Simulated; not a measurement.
# GaAs (Pmm2): further runs

The runs below take GaAs through relaxation of cell and atoms, with LDA, PBEsol.

Program: an electronic-structure code. These are calculated values, not measurements. Logs are shortened: lines on timing, memory, paths and dates and some standing lists are left out, and cuts for length are marked.

### 1 Starting point

Symmetry: Pmm2, No. 25, orthorhombic system. Conventional cell: a = 2.675 Å, b = 5.269 Å, c = 2.822 Å, α = 90.00°, β = 90.00°, γ = 90.00°. As (site symmetry mm2) is surrounded by 4 As at 2.68 to 2.82 Å and 2 Ga at 2.82 Å. Ga (site symmetry mm2) has 4 Ga at 2.68 to 2.82 Å and 2 As at 2.82 Å as nearest neighbours.

Measurements of this composition are mostly on another form, of space group No. 216.

### 2 Relaxation of cell and atoms, LDA

Input file input.yaml:

```yaml
crystal:
  lattice:
    - [2.675063, 0.0, 0.0]
    - [0.0, 5.269478, 0.0]
    - [0.0, 0.0, 2.8221]
  atoms:
    - { symbol: As, position: [0.0, 0.0, 0.000613] }
    - { symbol: Ga, position: [0.0, 0.5, 0.649387] }
hamiltonian:
  xc: lda
  pseudopotentials: { kind: paw }
kpoints:
  mp_grid: { grid: [10, 5, 9] }
scf:
  occupations: { method: fermi_dirac, width: 0.05 }
output:
  forces: true
  stress: true
  eigenvalues: true
  write_density: true
  write_potential: true
  elf: true
  volumetric_format: npy
relax:
  f_tol: 0.01
  max_steps: 40
  cell: { stress_tol: 0.05 }
```

Potentials or basis: built-in PAW.

On the command line:

```console
dft run input.yaml --threads 2 --pin off --max-ram 5632MiB --backend cpu --events-out ev --progress --plain --runs-dir out
```

The log of the run:

```text
Warning: RAYON_NUM_THREADS=2 ignored (pool sized by the plan → 2); use --threads N
Engine: dft, x86_64-unknown-linux-gnu
Pseudopotentials: kind: paw
Pseudopotential: As, paw, valence charge 15, recommended cutoff 420 eV (normal), As.paw
Pseudopotential: Ga, paw, valence charge 13, recommended cutoff 420 eV (normal), Ga.paw
Functional definition: SPW92
  exchange = slater_x
  correlation = pw_c
Crystal: 2 atoms, lattice volume = 39.781 Å³
Basis set: ecut = 420 eV, 785 PW (Γ)
Bands: 18, of which v1, the nominal top of the filled ones, is band 14 counted from 1 (13 counted from 0)
Symmetry: 4 space group operations
Space group: Pmm2 (ITA 25), of the structure as read, at distance tolerance 3.4e-5 Å
k-points: 90 of 450 (time reversal used)
Non-local potential: As, projectors of the file, l = 0: 2, l = 1: 2, l = 2: 3, l = 3: 1
Non-local potential: Ga, projectors of the file, l = 0: 2, l = 1: 2, l = 2: 3, l = 3: 1
PAW form: soft (Blöchl's): semilocal exchange-correlation on the pseudo side does not see the compensation charge
PAW frozen core: As, regenerated for the run's functional, and the local potential with it (the file was generated under x = pbe(κ = 0.804, μ = 0.2195149727645171), c = pbe(β = 0.06672455060314922))
PAW frozen core: Ga, regenerated for the run's functional, and the local potential with it (the file was generated under x = pbe(κ = 0.804, μ = 0.2195149727645171), c = pbe(β = 0.06672455060314922))
PAW one-centre angular grid: As, 590 points (default); XC on 64 Gauss nodes
PAW one-centre angular grid: Ga, 590 points (default); XC on 64 Gauss nodes
Initial density: superposition of atomic densities (neutral atoms: chi_scale 0, normalization atom), corrected by the library's trained network
Initial wavefunctions: pseudopotential atomic-orbital guess
Functional: x = slater, c = lda
SCF iter   1: F=—  HF=-8480.447694 eV  |F-HF|=—  |Δ(HF+E_count)|=         —  Δρ=6.09e-3  dr2=7.45e-3  ethr=1.77e-3  ⟨swp⟩=5.5  Hψ=7321  notcnv=0
preconditioner: auto → Kerker (q_TF=auto, 2.573 Å⁻¹)  [metal: Δε(μ)=0.092 eV  Ē_g=15.072 eV  σ=0.050 eV  W_gap=0.41  n_scr=12 (ndim 8)  ℏωp=25.0 eV  f_vac=0.000  D(μ)=0.89/eV (n_scr^D=2)]
SCF iter   2: F=—  HF=-8480.445191 eV  |F-HF|=—  |Δ(HF+E_count)|=   2.50e-3  Δρ=3.25e-3  dr2=2.66e-3  ethr=2.66e-5  ⟨swp⟩=2.1  Hψ=2946  notcnv=0
SCF iter   3: F=—  HF=-8480.444409 eV  |F-HF|=—  |Δ(HF+E_count)|=   7.81e-4  Δρ=1.03e-3  dr2=2.75e-4  ethr=9.51e-6  ⟨swp⟩=2.0  Hψ=2335  notcnv=0
SCF iter   4: F=—  HF=-8480.444196 eV  |F-HF|=—  |Δ(HF+E_count)|=   2.13e-4  Δρ=3.68e-4  dr2=6.40e-5  ethr=9.81e-7  ⟨swp⟩=2.1  Hψ=2346  notcnv=0
SCF iter   5: F=—  HF=-8480.444168 eV  |F-HF|=—  |Δ(HF+E_count)|=   2.78e-5  Δρ=9.67e-5  dr2=5.59e-6  ethr=2.29e-7  ⟨swp⟩=2.0  Hψ=2312  notcnv=0
SCF iter   6: F=—  HF=-8480.444166 eV  |F-HF|=—  |Δ(HF+E_count)|=   2.82e-6  Δρ=4.34e-5  dr2=5.26e-7  ethr=2.00e-8  ⟨swp⟩=2.0  Hψ=2868  notcnv=0
SCF iter   7: F=—  HF=-8480.444166 eV  |F-HF|=—  |Δ(HF+E_count)|=   1.07e-7  Δρ=1.41e-5  dr2=1.02e-7  ethr=3.57e-10  ⟨swp⟩=9.0  Hψ=13288  notcnv=0
SCF iter   8: F=-8480.444166 eV  HF=-8480.444166 eV  |F-HF|=1.98e-9  |Δ(HF+E_count)|=   3.82e-8  Δρ=4.92e-6  dr2=1.07e-8  ethr=3.57e-10  ⟨swp⟩=6.9  Hψ=9372  notcnv=0
SCF 1 converged in 8 iterations: F = -8480.444166 eV  dr2 = 1.07e-8
relax step   1: F+E_penalty+E_count = -8480.44416564 eV  Δ(F+E_penalty+E_count) = +0.000e0 eV  max|allowed force component| = 9.864e-2 eV/Å  Δτ_max = 0.0000 Å  P = -5.237 GPa  Ω = 39.781 Å³  (8 SCF iters, dr2 threshold 1.00e-7 eV, accepted)
Crystal: 2 atoms, lattice volume = 35.776 Å³
Basis set: ecut = 420 eV, 717 PW (Γ)
Initial density: handed on by an earlier stage of this run
Initial wavefunctions: those handed on with the density
iter 1 solved again at ethr=2.16e-4 eV; its pass at ethr=3.10e-3 eV (dr2=6.04e-2 eV) is discarded
SCF iter   1: F=—  HF=-8480.512190 eV  |F-HF|=—  |Δ(HF+E_count)|=         —  Δρ=6.68e-3  dr2=6.05e-2  ethr=2.16e-4  ⟨swp⟩=1.0  Hψ=9261  notcnv=0
preconditioner: auto → Kerker (q_TF=auto, 2.619 Å⁻¹)  [metal: Δε(μ)=0.061 eV  Ē_g=15.700 eV  σ=0.050 eV  W_gap=0.27  n_scr=12 (ndim 8)  ℏωp=26.3 eV  f_vac=0.000  D(μ)=0.78/eV (n_scr^D=2)]
SCF iter   2: F=—  HF=-8480.503906 eV  |F-HF|=—  |Δ(HF+E_count)|=   8.28e-3  Δρ=4.07e-3  dr2=2.37e-2  ethr=2.16e-4  ⟨swp⟩=2.0  Hψ=1903  notcnv=0
SCF iter   3: F=—  HF=-8480.499047 eV  |F-HF|=—  |Δ(HF+E_count)|=   4.86e-3  Δρ=1.42e-3  dr2=7.62e-4  ethr=8.45e-5  ⟨swp⟩=2.3  Hψ=2275  notcnv=0
SCF iter   4: F=—  HF=-8480.498706 eV  |F-HF|=—  |Δ(HF+E_count)|=   3.41e-4  Δρ=7.61e-4  dr2=2.34e-4  ethr=2.72e-6  ⟨swp⟩=2.0  Hψ=2876  notcnv=0
SCF iter   5: F=—  HF=-8480.498648 eV  |F-HF|=—  |Δ(HF+E_count)|=   5.81e-5  Δρ=2.81e-4  dr2=6.05e-5  ethr=8.34e-7  ⟨swp⟩=2.4  Hψ=2732  notcnv=0
SCF iter   6: F=—  HF=-8480.498617 eV  |F-HF|=—  |Δ(HF+E_count)|=   3.12e-5  Δρ=1.36e-4  dr2=1.41e-5  ethr=2.16e-7  ⟨swp⟩=2.0  Hψ=2867  notcnv=0
SCF iter   7: F=—  HF=-8480.498614 eV  |F-HF|=—  |Δ(HF+E_count)|=   3.04e-6  Δρ=5.24e-5  dr2=2.15e-6  ethr=5.03e-8  ⟨swp⟩=2.0  Hψ=1800  notcnv=0
[... 58 lines left out ...]
SCF iter   2: F=—  HF=-8480.545464 eV  |F-HF|=—  |Δ(HF+E_count)|=   3.23e-4  Δρ=1.25e-3  dr2=1.68e-4  ethr=4.37e-6  ⟨swp⟩=3.0  Hψ=3001  notcnv=0
SCF iter   3: F=—  HF=-8480.545457 eV  |F-HF|=—  |Δ(HF+E_count)|=   7.46e-6  Δρ=1.99e-4  dr2=4.68e-6  ethr=6.00e-7  ⟨swp⟩=2.3  Hψ=2397  notcnv=0
SCF iter   4: F=—  HF=-8480.545460 eV  |F-HF|=—  |Δ(HF+E_count)|=   3.21e-6  Δρ=4.91e-5  dr2=5.59e-7  ethr=1.67e-8  ⟨swp⟩=2.0  Hψ=2415  notcnv=0
iter 5 did not close the SCF: its close was put off for the readings that it lacked (scf_convergence_deferred on its scf_iter line)
SCF iter   5: F=-8480.545460 eV  HF=-8480.545460 eV  |F-HF|=1.84e-8  |Δ(HF+E_count)|=   3.20e-7  Δρ=1.47e-5  dr2=3.63e-8  ethr=2.00e-9  ⟨swp⟩=2.0  Hψ=2394  notcnv=0
SCF iter   6: F=-8480.545460 eV  HF=-8480.545460 eV  |F-HF|=1.42e-10  |Δ(HF+E_count)|=   9.29e-9  Δρ=2.27e-6  dr2=8.15e-10  ethr=1.30e-10  ⟨swp⟩=6.1  Hψ=9985  notcnv=0
SCF 7 converged in 6 iterations: F = -8480.545460 eV  dr2 = 8.15e-10
relax step   7: F+E_penalty+E_count = -8480.54545961 eV  Δ(F+E_penalty+E_count) = -7.044e-4 eV  max|allowed force component| = 7.816e-4 eV/Å  Δτ_max = 0.0454 Å  P = +0.009 GPa  Ω = 37.270 Å³  energy of the carried Pulay correction = +4.738e-4 eV  (6 SCF iters, dr2 threshold 2.00e-7 eV, accepted)
Initial wavefunctions: pseudopotential atomic-orbital guess (no wavefunctions were taken with the density)
iter 1 solved again at ethr=6.08e-8 eV; its pass at ethr=3.10e-3 eV (dr2=1.70e-5 eV) is discarded
SCF iter   1: F=—  HF=-8480.544996 eV  |F-HF|=—  |Δ(HF+E_count)|=         —  Δρ=5.83e-5  dr2=3.71e-7  ethr=6.08e-8  ⟨swp⟩=2.8  Hψ=11109  notcnv=0
preconditioner: auto → none  [metal: Δε(μ)=0.033 eV  Ē_g=15.574 eV  σ=0.050 eV  W_gap=0.16  n_scr=8 (ndim 8)  ℏωp=25.8 eV  f_vac=0.000  D(μ)=1.13/eV (n_scr^D=4)]
SCF iter   2: F=—  HF=-8480.544996 eV  |F-HF|=—  |Δ(HF+E_count)|=   3.93e-7  Δρ=4.66e-5  dr2=3.32e-7  ethr=1.32e-9  ⟨swp⟩=2.0  Hψ=2704  notcnv=0
SCF iter   3: F=—  HF=-8480.544996 eV  |F-HF|=—  |Δ(HF+E_count)|=   6.48e-9  Δρ=8.25e-6  dr2=1.13e-8  ethr=1.19e-9  ⟨swp⟩=2.0  Hψ=2357  notcnv=0
SCF iter   4: F=—  HF=-8480.544996 eV  |F-HF|=—  |Δ(HF+E_count)|=   2.37e-8  Δρ=2.92e-6  dr2=1.48e-9  ethr=4.04e-11  ⟨swp⟩=2.1  Hψ=2873  notcnv=0
SCF iter   5: F=—  HF=-8480.544996 eV  |F-HF|=—  |Δ(HF+E_count)|=  2.73e-10  Δρ=7.30e-7  dr2=9.30e-11  ethr=5.29e-12  ⟨swp⟩=2.5  Hψ=2945  notcnv=0
SCF iter   6: F=-8480.544996 eV  HF=-8480.544996 eV  |F-HF|=0.00e0  |Δ(HF+E_count)|=  1.82e-12  Δρ=3.83e-8  dr2=5.36e-13  ethr=1.00e-12  ⟨swp⟩=5.0  Hψ=6842  notcnv=0
SCF 8 converged in 6 iterations: F = -8480.544996 eV  dr2 = 5.36e-13
relax step   8: F+E_penalty+E_count = -8480.54499606 eV  Δ(F+E_penalty+E_count) = +4.635e-4 eV  max|allowed force component| = 7.708e-4 eV/Å  Δτ_max = 0.0000 Å  P = +0.007 GPa  Ω = 37.270 Å³  stress off target by 3.79e-2 GPa  SCF on the basis re-selected at this cell (its energy is not comparable with the rows above)  (6 SCF iters)
basis re-selected at this cell: Δ(F+E_penalty+E_count) = +4.635e-4 eV, ΔP = -0.001 GPa vs the last step (what re-selecting the basis moved, of the pressure what is left beyond the Pulay correction that the steps carried, after the strain that the cell walked since its last selection, with what the two solves' SCF thresholds leave and, on support functions, any second-order correction that the steps lacked; it is no measure of the basis error at this ecutwfc). This SCF's stress stands 3.79e-2 GPa from its target on what of the cell is left free (relax.cell.stress_tol is 5.00e-2 GPa) and its largest allowed force component is 7.71e-4 eV/Å (relax.f_tol is 1.00e-2 eV/Å): within both
SCF converged after 6 iterations
Free energy (F): -8480.544996 eV
Harris-Foulkes:  -8480.544996 eV  (|F-HF|=0.00e0)
Internal energy: -8480.536486 eV  (E = F + TS)
E sigma→0 (E₀):  -8480.540741 eV
Entropy (-TS):   -0.008510 eV (-4.255 meV/atom)
Fermi energy:    10.723328 eV
--- Per-component energies (eV) ---
  E_band       = -251.414868
  E_kinetic    = 220.221875
  E_local      = -3346.273555  (includes V_loc(G=0)·N_el)
  E_nonlocal   = -241.030489
  E_hartree    = 1718.304134
  E_xc         = -149.135824
  E_vxc        = -139.743334  (∫ρ·V_xc dr)
  E_paw        = -3663.071165  (= ΣΔE_a)
  E_vpaw       = -181.197498  (= ΣTr[D̂ρ^β])
  E_aug_tail   = -0.000122  (compensation charges beyond the density's cutoff)
  E_ewald      = -3023.355049
  E_core_change = 3.803710  (= ΣΔE_core)
  E_smearing   = -0.008510  (= −TS)
  E_closure    = -0.000000  (closes the sum)
  Σ components = -8480.544996   (vs F -8480.544996, Δ=0.00e0)
--- Forces (eV/Å), atoms counted from 1 ---
  atom   1  As     0.00000000     0.00000000     0.00077077
  atom   2  Ga     0.00000000     0.00000000    -0.00077090
  max |Σ_I F_I| component: 1.24e-7 eV/Å
--- Stress (GPa, compression-positive) ---
       -0.004714      -0.000000       0.000000
       -0.000000      -0.011591      -0.000000
        0.000000      -0.000000       0.037891
  P = ⅓ Tr σ = 0.0072 GPa (0.072 kbar)
--- Band table (eV; the first three rows and the last of 90) ---
  k-point 0: bands = ["-25.2528", "-25.1308", "-25.1152", "-25.1025", "-25.0808", "-4.5494", "-4.4617", "-4.0372", "-3.9980", "-3.9325", "-3.4355", "2.5387", "4.7684", "15.4469", "16.9224", "17.6927", "20.3014", "21.3730"]
  k-point 1: bands = ["-25.2475", "-25.1248", "-25.1182", "-25.1022", "-25.0843", "-4.5299", "-4.4156", "-4.0626", "-3.9962", "-3.9484", "-3.2178", "2.7753", "4.9993", "13.1403", "17.1198", "17.8959", "18.7619", "21.6058"]
  k-point 2: bands = ["-25.2361", "-25.1257", "-25.1078", "-25.1015", "-25.0933", "-4.4936", "-4.3000", "-4.1254", "-3.9916", "-3.9882", "-2.5618", "3.4938", "5.6587", "9.7790", "15.2354", "17.6731", "18.1640", "19.5176"]
  k-point 89: bands = ["-25.1890", "-25.1449", "-25.1049", "-25.0808", "-25.0635", "-4.3788", "-4.2378", "-4.1905", "-4.0561", "-3.7870", "3.6401", "6.9869", "8.2284", "8.9249", "10.7432", "11.9048", "14.6118", "16.2459"]
--- Relaxed structure (7 steps of the walk, 7 accepted, 1 SCFs on fresh bases) ---
  F+E_penalty+E_count = -8480.54499606 eV   max|allowed force component| = 7.708e-4 eV/Å   (the final SCF, on the basis selected at the relaxed cell)
  cell:  # Å, volume = 37.2696 Å³
    - [2.5968848480368454, 0.0, 0.0]
    - [0.0, 5.305404003633234, 0.0]
    - [0.0, 0.0, 2.7051035552502958]
  atoms:
    - { symbol: As, position: [0.0, 0.0, -0.17611059464531037] }
    - { symbol: Ga, position: [0.0, 0.49999999999999994, 0.8261105946453103] }
```

Wall time 23 s (2 threads of Intel Xeon Platinum 8488C (Sapphire Rapids), shared host); peak memory 0.46 GiB.

Results:

| Quantity | Value |
| --- | --- |
| Free energy | -8480.5450 eV |
| Relaxed volume | 18.63 Å³/atom |
| Relaxed cell | a = 2.597 Å, b = 5.305 Å, c = 2.705 Å, α = 90.00°, β = 90.00°, γ = 90.00° |
| Space group after relaxing (to 0.05 Å) | Pmmm (No. 47) |
| Energy gained by relaxing | 50.4 meV/atom |
| Ionic steps | 8 |
| Pressure after relaxing | 0.0 GPa |
| Band gap on the k mesh | none (metal or under the smearing width) |

The path:
| step | energy change (eV) | largest force (eV/Å) | volume (Å³) |
| --- | --- | --- | --- |
| 1 | 0.0000 | 0.0986 | 39.78 |
| 2 | -0.0544 | 0.0554 | 35.78 |
| 3 | -0.0681 | 0.0714 | 36.86 |
| 4 | -0.0804 | 0.0574 | 36.88 |
| 5 | -0.0964 | 0.0277 | 37.31 |
| 6 | -0.1006 | 0.0101 | 37.29 |
| 7 | -0.1013 | 0.0008 | 37.27 |
| 8 | -0.1008 | 0.0008 | 37.27 |

Final structure:
```
As Ga
1.0
     2.59688    0.00000    0.00000
     0.00000    5.30540    0.00000
     0.00000    0.00000    2.70510
As Ga
1 1
Direct
  0.00000 0.00000 0.82389
  0.00000 0.50000 0.82611
```

Caveat: the plane-wave basis is chosen anew once the cell has moved, so the energies of steps on either side of that aren't comparable; the PAW data sets come from PBE, with cores solved anew for the run's functional, which leaves a small shift of forces and pressure.

### 3 Relaxation of cell and atoms, PBEsol

Changes to input.yaml since step 2:

```diff
@@ -9,3 +9,3 @@
 hamiltonian:
-  xc: lda
+  xc: pbesol
   pseudopotentials: { kind: paw }
@@ -19,6 +19,2 @@
   eigenvalues: true
-  write_density: true
-  write_potential: true
-  elf: true
-  volumetric_format: npy
 relax:
```

Potentials or basis: built-in PAW.

On the command line:

```console
dft run input.yaml --threads 2 --pin off --max-ram 5632MiB --backend cpu --events-out ev --progress --plain --runs-dir out
```

Run time: 22 s. Hardware: 2 threads of Intel Xeon Platinum 8488C (Sapphire Rapids), shared host; peak memory 0.46 GiB.

It converged, with:

```
Free energy                            : -8556.1192 eV
Relaxed volume                         : 19.14 Å³/atom
Relaxed cell                           : a = 2.622 Å, b = 5.355 Å, c = 2.727 Å, α = 90.00°, β = 90.00°, γ = 90.00°
Space group after relaxing (to 0.05 Å) : Pmmm (No. 47)
Energy gained by relaxing              : 29.0 meV/atom
Ionic steps                            : 9
Pressure after relaxing                : 0.0 GPa
Band gap on the k mesh                 : none (metal or under the smearing width)
```

Step by step:
```
step  energy change (eV)  largest force (eV/Å)  volume (Å³)
   1              0.0000                0.0731        39.78
   2             -0.0279                0.0422        37.11
   3             -0.0347                0.0509        37.78
   4             -0.0455                0.0482        38.36
   5             -0.0519                0.0138        38.69
   6             -0.0577                0.0070        38.40
   7             -0.0582                0.0030        38.27
   8             -0.0583                0.0010        38.29
   9             -0.0580                0.0010        38.29
```

Final structure:
```
CELL_PARAMETERS angstrom
2.62155 0.00000 0.00000
0.00000 5.35490 0.00000
0.00000 0.00000 2.72733
ATOMIC_POSITIONS crystal
As 0.00000 0.00000 0.82292
Ga 0.00000 0.50000 0.82708
```

Levels at points of the mesh, in eV from the Fermi level:
```tsv
k point	band 12	band 13	band 14	band 15	band 16	band 17
(0.00, 0.00, 0.00)	-8.05	-5.83	4.67	6.07	6.85	9.42
(-0.50, 0.00, 0.00)	-6.33	-3.10	-2.50	-1.94	3.39	7.38
```

Caveat: the plane-wave basis is chosen anew once the cell has moved, so the energies of steps on either side of that aren't comparable; the PAW data sets come from PBE, with cores solved anew for the run's functional, which leaves a small shift of forces and pressure.
